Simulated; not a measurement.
Structure: a 7-atom cell of WBr6 (R-3) from a materials database, at its r2SCAN+rVV10 minimum. It is trigonal, R-3 (No. 148); conventional cell a = 6.383 Å, c = 17.501 Å, 29.40 Å³ an atom. W has 6 Br at 2.46 Å; Br has 1 W at 2.46 Å.

The questions ask for values computed with a plane-wave code on this geometry. Spin-unpolarised throughout; all numbers are computed.

Given (6×6×6 mesh): The PBE gap is direct at Γ: 0.80 eV. The lowest empty level at L lies only 33 meV higher, so the place of the conduction bottom isn't settled.

Q: How does the gap change from PBE to HSE06 (4×4×4)?

A: With HSE06 the gap is 1.45 eV and direct, at Γ. The lowest empty level at L lies only 37 meV higher, so the place of the conduction bottom isn't settled. The gap differs by +0.65 eV from PBE's.

Q: Estimate the gap with PBE0 on 4×4×4.

A: PBE0 gives a direct gap of 2.10 eV at Γ. The gap differs by +1.30 eV from PBE's.

Q: Roughly how does the cost of the PBE0 run (4×4×4) compare with r2SCAN's (6×6×6)?

A: About 12 times as much (11 core-minutes against 60 core-seconds, on 4 threads of Arm Neoverse V1, with other jobs on the host).

No spin-orbit coupling is included; it can move band edges with weight on the heavy atoms by tenths of an eV.
